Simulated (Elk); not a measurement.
## Bands of Sb

```
Sb
1.0
    -1.87134    1.87134    1.87134
     1.87134   -1.87134    1.87134
     1.87134    1.87134   -1.87134
Sb
1
Cartesian
  0.0000 0.0000 0.0000
```

Conventional cell: a = 3.743 Å, b = 3.743 Å, c = 3.743 Å, α = 90.00°, β = 90.00°, γ = 90.00°. Around Sb (atom 1) lie 8 Sb at 3.24 Å.

Structure from Materials Project entry mp-7761 (possibly hypothetical), not relaxed further.

Spin–orbit coupling is left out, though it moves levels of the heavy atoms by tenths of an eV or more.

Level of theory: DFT, PBE, all-electron APW+lo, Dirac cores, scalar-relativistic bands in Elk 11.2.3 with local patches.

The runs use a Γ-centred 12×12×12 k mesh, Fermi–Dirac smearing of 0.0816 eV, R·Kmax = 8 on the mean sphere radius, lmax = 10, no spin polarisation; no run of a second program bears this one out, and levels, gaps and moments can depend on Elk's basis and start.

Points in fractions of the reciprocal vectors of this cell: Γ (0, 0, 0), H (0.5, -0.5, 0.5), N (0, 0, 0.5), P (0.25, 0.25, 0.25). The path joins them by straight lines in the order Γ–H–N–Γ–P–H–P–N; legs that retrace an earlier one aren't tabulated. Energies are in eV from the Fermi level.

(1) Is there a gap?

(2) List the levels between -20 and 10 eV at the symmetry points.

Results:

(1) none: with an odd electron count and no spin polarisation the bands can't all be full, a metal in this set-up (spin order or a larger cell could open a gap).

(2) 
Γ: -13.08, 5.69 (×3)
H: -5.49, -2.08 (×3), 2.91 (×2)
N: -8.87, -5.78, 1.73, 3.83, 6.60, 7.13
P: -7.83, -2.88 (×3)

Timing: the Elk run behind this needed 30 s on one thread (processor not recorded).
